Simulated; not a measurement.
B2Ru: the effect of functional

B2Ru:

```xyz
6
Lattice="2.8650 0.0000 0.0000 0.0000 4.6450 0.0000 0.0000 0.0000 4.0450" Properties=species:S:1:pos:R:3 pbc="T T T"
Ru    1.4325    2.3225    0.6100
Ru    0.0000    0.0000    3.4350
B     1.4325    3.2097    2.5848
B     1.4325    1.4353    2.5848
B     0.0000    0.8872    1.4602
B     0.0000    3.7578    1.4602
```

Alike in all runs:

- Program: an electronic-structure code
- Task: band structure
- Potentials or basis: all-electron LAPW, scalar-relativistic
- Basis error allowed: 0.002 eV/atom
- k mesh: 9 × 6 × 7
- Occupations: fermi-dirac, width 0.05 eV
- Spin: no spin polarisation

| functional | cutoff | pressure (GPa) | largest force (eV/Å) |
| --- | --- | --- | --- |
| PBEsol | 278 eV (chosen from the basis error) | -4.8 | 0.48 |
| LDA | 279 eV (chosen from the basis error) | -10.5 | 0.46 |
| r2SCAN | 278 eV (chosen from the basis error) | ? | ? |

Q: What does the run with functional r2SCAN give?

A: Pressure -1.0 GPa; largest force 0.48 eV/Å.

The runs don't all hold the same shells in valence.

Wall times with 6 atoms in the input: PBEsol band structure, 22 s; r2SCAN band structure, 24 s; LDA band structure, 25 s. They ran on 4 threads of Arm Neoverse V1. This isn't a like-for-like benchmark. The hosts were shared, and the program was a development build.
